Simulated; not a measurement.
**All-electron card of BaAgAs**

```xyz
6
Lattice="4.6130 0.0000 0.0000 -2.3065 3.9950 0.0000 0.0000 0.0000 8.8960" Properties=species:S:1:pos:R:3 pbc="T T T"
Ba    0.0000    0.0000    0.0000
Ba    0.0000    0.0000    4.4480
Ag    0.0000    2.6633    6.6720
Ag    2.3065    1.3317    2.2240
As    0.0000    2.6633    2.2240
As    2.3065    1.3317    6.6720
```

Atom numbers follow the list: Ba1, Ba2, Ag3, Ag4, As5, As6.

The cell is COD entry 7209304, as deposited and not checked against the literature; nothing was relaxed.

No spin–orbit coupling, which matters for the heavy atoms here.

All numbers are computed: DFT, PBE, all-electron LAPW, scalar-relativistic; DFT, PBE, PAW with the program's default frozen-core files, scalar-relativistic.

For LAPW: a Γ-centred 8×8×4 k mesh, Fermi–Dirac smearing of 0.03 eV, basis error target 0.5 meV/atom, no spin polarisation. PAW takes a cutoff of 420 eV at this cell. The runs share mesh, smearing and spin set-up. Values come from LAPW unless marked.

* Pressure at this cell: 1.73 GPa
* Band gap: none at this level of theory (metallic, semimetallic, or a small gap that the functional closes)
* Stress xx, yy, zz (compression positive): 1.76, 1.76, 1.69 GPa
* Density of states at the Fermi level (0.2 eV bin): 0.00 states/eV per cell
* Löwdin charges (with 0.89 e of the cell spilling out of the atomic basis, so their sizes and signs hang on that basis): Ba1 1.55, Ag3 0.29, As5 -1.40 e
* Bader charges (from the PAW run): Ba1 +1.28, Ag3 -0.26, As5 -1.02 e
* Volume per atom: 184.4 bohr³

Timing: of two timed runs behind this (inputs of 6 atoms), the shorter needed 42 s of wall time and the longer 3.2 min, on 2 threads (processor not recorded). The program was a development build.
